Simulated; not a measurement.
Mg2PbO4 (Pbam) from a database structure was relaxed with 3 functionals in a plane-wave code, cell and atoms free, the symmetry of the start kept (meshes: PBE 4×2×8, r2SCAN 4×2×8, PBEsol 4×2×8). Spin-unpolarised throughout; all numbers are computed.

The r2SCAN result:
```xyz
14
Lattice="5.2135 0.0000 0.0000 0.0000 10.1580 0.0000 0.0000 0.0000 3.1632" Properties=species:S:1:pos:R:3 pbc="T T T"
Mg    0.1076    2.8920    0.0000
Mg    2.4992    7.9710    0.0000
Mg    2.7144    2.1871    0.0000
Mg    5.1060    7.2661    0.0000
Pb    0.0000    0.0000    1.5816
Pb    2.6068    5.0790    1.5816
O     1.1909    8.3486    1.5816
O     1.1111    0.9913    0.0000
O     1.4957    6.0703    0.0000
O     1.4158    3.2696    1.5816
O     3.7977    6.8884    1.5816
O     3.7179    4.0877    0.0000
O     4.1025    9.1667    0.0000
O     4.0226    1.8094    1.5816
```

It is orthorhombic, Pbam (No. 55); a = 5.214 Å, b = 10.158 Å, c = 3.163 Å in the conventional setting, 11.97 Å³ an atom. Mg is surrounded by 6 O at 2.00–2.32 Å; Pb is surrounded by 6 O at 2.17 Å; O is surrounded by 4 Mg at 2.09–2.32 Å and 1 Pb at 2.17 Å; O is surrounded by 2 Mg at 2.00–2.15 Å and 2 Pb at 2.17 Å.

(1) How does the cell change with PBE?

(2) What lattice does PBEsol give?

(3) Held at the r2SCAN cell, what mean stress does PBE find, and does its sign point to its own minimum?

Answers

(1) a = 5.286 Å, b = 10.268 Å, c = 3.212 Å; the volume differs by +4.1 % from r2SCAN's. Around Mg lie 6 O at 2.02–2.37 Å; around Pb lie 6 O at 2.19–2.21 Å; around O lie 4 Mg at 2.10–2.37 Å and 1 Pb at 2.19 Å (further sites aren't listed).

(2) a = 5.236 Å, b = 10.152 Å, c = 3.167 Å; the volume differs by +0.5 % from r2SCAN's. Mg has 6 O at 2.01–2.31 Å; Pb has 6 O at 2.17–2.18 Å; O has 4 Mg at 2.09–2.31 Å and 1 Pb at 2.17 Å (further sites aren't listed).

(3) Yes. PBE +5.48 GPa, and its relaxed volume is +4.1 % from r2SCAN's. Compression counts positive, so a positive stress asks for a larger cell.

Wall times with 14 atoms in the input: PBEsol relaxation, 9.1 s; PBE band structure, 11 s; r2SCAN relaxation, 16 s; PBE relaxation, 19 s. They ran on one NVIDIA H100 GPU, with 2 threads of AMD EPYC 7R13 (Zen 3). Each time covers all that its run computed. The hosts were shared, so the times are rough. The program was a development build.
